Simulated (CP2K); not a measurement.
Mg2Ge:

```
CELL_PARAMETERS angstrom
4.50993 0.00000 0.00000
2.25496 3.90571 0.00000
2.25496 1.30190 3.68234
ATOMIC_POSITIONS crystal
Ge 0.00000 0.00000 0.00000
Mg 0.75000 0.75000 0.75000
Mg 0.25000 0.25000 0.25000
```

Base run:

```yaml
Program: CP2K 2026.2
Functional: PBEsol
Potentials_or_basis: POTENTIAL_UZH Ge GTH-PBE-q4, Mg GTH-PBE-q10; TZVP-MOLOPT-PBE-GTH basis
Density_cutoff: 19048 eV
k_mesh: 7 × 7 × 7
Occupations: fermi-dirac, width 0.1 eV
Spin: no spin polarisation
```

Its results: band gap on the k mesh 0.49 eV, indirect (least direct gap 0.86 eV); pressure 1.9 GPa.

Question: The run is repeated on the same cell with these changes: functional from PBEsol to PBE; occupations from fermi-dirac, width 0.1 eV to fermi-dirac, width 0.0259 eV. What comes out?

Answer: Band gap on the k mesh 0.57 eV, indirect (least direct gap 0.91 eV); pressure 2.5 GPa.

Caveats: the mesh misses the band edges, which the band path finds closer together; the basis of atomic orbitals isn't converged, which shifts pressures, moduli and gaps; the potentials were made for another functional, which shifts forces and pressure (some runs).

Wall-clock times with 3 atoms in the input: PBE band structure, 30 s; PBEsol band structure, 30 s. They ran on one thread of Arm Neoverse V2. Launch command: `OMP_NUM_THREADS=1 cp2k.psmp -i mg2ge_bands.inp -o mg2ge_bands.out`. Each time covers all that its run computed. The hosts were shared, so the times are rough.
